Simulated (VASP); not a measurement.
Runs of VASP 6.6.1 on CsH. It takes space group Pm-3m (No. 221, cubic). Conventional cell: a = 3.818 Å, b = 3.818 Å, c = 3.818 Å, α = 90.00°, β = 90.00°, γ = 90.00°. Cs (site symmetry m-3m) is surrounded by 8 H at 3.31 Å. H (site symmetry m-3m) has 8 Cs at 3.31 Å as nearest neighbours. The cell comes from a database or a generator and needn't be the stable form of this composition.

```csv
task,level,potentials or basis,spin,cell,k mesh,cutoff (eV),smearing,grid for exact exchange (PRECFOCK),exchange at q = 0,other keys,mesh quality,gap on the mesh (eV),pressure (GPa)
optical spectrum,PBEsol+D3,"VASP PAW PBE potentials, release 64 (Cs_sv, H_h)",off,as given,7 × 7 × 7,900,fermi-dirac 0.05 eV,-,-,-,not flagged,2.86,-1.1
dielectric tensor,BLYP+D4,"VASP PAW PBE potentials, release 64 (Cs_sv, H)",off,as given,7 × 7 × 7,520,fermi-dirac 0.1 eV,-,-,-,not flagged,3.23,-
relaxation of cell and atoms,B3LYP+D3(BJ),"VASP PAW PBE potentials, release 64 (Cs_sv, H)",off,relaxed,4 × 4 × 4,600,gaussian 0.1 eV,Fast,default,LASPH = no; NBANDS = 29,not flagged,(a),0.1
band structure,HSE03+D3(BJ),"VASP PAW PBE potentials, release 64 (Cs_sv, H_s)","SOC, no magnetisation","atoms moved at random, drawn with an rms of 0.1 Å",4 × 4 × 4,400,fermi-dirac 0.02 eV,Fast,-,-,coarse,-,-13.0
```

Fill in the values left out.

(a) 4.24.

Caveats: some runs use coarse meshes; the PAW data sets were made with another functional, which shifts forces and pressure a little; spin-orbit coupling is left out, which moves the levels of the heavy elements (some runs); an odd mesh through Γ misses points on the zone boundary, where band edges often lie (some runs); spectra need much finer meshes, so this one isn't converged (some runs); independent-particle spectra lack excitons (some runs).

A k mesh can miss the band edges, and rows without SOC leave out spin-orbit coupling on Cs.

Cost: 4 timed runs behind this (inputs of 2 atoms) took 50 s to 23 min of wall time each, on one MPI rank of Intel Xeon 6975P-C (Granite Rapids). Of these: B3LYP+D3(BJ) cell relaxation, 8.9 min; HSE03+D3(BJ) band structure with spin-orbit coupling, 23 min. Launch command of the longest: `mpirun -np 1 vasp_ncl > vasp.out`. The times give a sense of scale, and aren't a controlled comparison. The hosts were shared with other jobs.
